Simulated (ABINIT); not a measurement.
Runs of ABINIT 10.8.3 (patched build) on CdS (Hawleyite). Symmetry: F-43m, No. 216, cubic system. The conventional cell has a = 5.833 Å, b = 5.833 Å, c = 5.833 Å, α = 90.00°, β = 90.00°, γ = 90.00°. Around Cd (site symmetry -43m) lie 4 S at 2.53 Å. S (site symmetry -43m) has 4 Cd at 2.53 Å as nearest neighbours. 

```tsv
task	level	potentials or basis	k mesh	cutoff (eV)	smearing	fine-grid cutoff	most SCF steps	mesh quality	gap on the mesh (eV)	pressure (GPa)	V0 of scaled cells (Å³/atom)	B0 (GPa)
single point	PBEsol	JTH PAW PBE v2.0	3 × 3 × 3	544	fermi-dirac 0.05 eV	1088.46 eV	-	coarse	0.94	-	-	-
equation of state	PBEsol	JTH PAW PBE v2.0	8 × 8 × 8	599	fermi-dirac 0.05 eV	1197.3 eV	-	not flagged	-	-	24.73	62
equation of state	BLYP+D2	JTH PAW PBE v2.0	8 × 8 × 8	599	fermi-dirac 0.05 eV	1197.3 eV	-	not flagged	-	-	25.55	(b)
equation of state	PBE+D2	JTH PAW PBE v2.0	8 × 8 × 8	599	fermi-dirac 0.05 eV	1197.3 eV	-	not flagged	-	-	24.83	58
single point	B3LYP	SPMS NC PBE v1.0	3 × 3 × 3	1034	fixed	-	60	coarse	2.52	34.0	-	-
band structure	SCAN	JTH PAW PBE v2.0	8 × 8 × 8	653	fermi-dirac 0.05 eV	1251.72 eV	-	not flagged	1.43	-	-	-
single point	LDA	JTH PAW LDA v2.0	3 × 3 × 3	544	fermi-dirac 0.05 eV	1088.46 eV	-	coarse	(c)	-	-	-
band structure	HCTH407	JTH PAW PBE v2.0	8 × 8 × 8	599	fermi-dirac 0.05 eV	1197.3 eV	-	not flagged	1.64	5.2	-	-
single point	PBEsol	JTH PAW PBE v2.0	6 × 6 × 6	599	fermi-dirac 0.05 eV	1197.3 eV	-	not flagged	0.98	(a)	-	-
equation of state	BP86+D3(BJ)	JTH PAW PBE v2.0	8 × 8 × 8	544	fermi-dirac 0.05 eV	1088.46 eV	-	not flagged	-	-	24.10	67
single point	PBE	JTH PAW PBE v2.0	10 × 10 × 10	544	fermi-dirac 0.05 eV	1088.46 eV	-	not flagged	1.13	-	-	-
single point	PBE	JTH PAW PBE v2.0	3 × 3 × 3	599	fermi-dirac 0.05 eV	1197.3 eV	-	coarse	1.09	3.6	-	-
```

Alike in all rows: no spin polarisation; cell as given.

**Question.** Estimate the missing entries.

**Answer.** (a) -0.2; (b) 52; (c) 0.78.

Caveats: some runs use coarse meshes; the PAW data sets were made with another functional, which shifts forces and pressure a little (some runs); an odd mesh through Γ misses points on the zone boundary, where band edges often lie (some runs); pressures at fixed basis lie under the slope of the energies (some runs); exact exchange is summed on a coarse mesh, which widens gaps by tenths of an eV (some runs); the pressure on the cell as given is tens of GPa (some runs); the potentials were made for another functional, which shifts forces and pressure (some runs).

A k mesh can miss the band edges, and the runs leave out spin-orbit coupling on Cd.

Not every run made on this cell is shown here.

Cost: 12 timed runs behind this (inputs of 2 atoms) took 4.5 s to 8.4 min of wall time each (median 2.8 min), on 1 to 4 threads or MPI ranks of various Arm Neoverse and Intel Xeon processors. Among them: LDA single point, 4.5 s on one thread; PBE single point (2 runs), 10 to 40 s each on one thread; BLYP+D2 equation of state, 3.3 min on one thread; PBE+D2 equation of state, 3.4 min on one thread; PBEsol equation of state, 4.5 min on one thread; SCAN band structure, 8.4 min on one thread. Launch command of the longest: `abinit run.abi > log 2>&1`. Each time covers all that its run computed. The hosts were shared with other jobs.
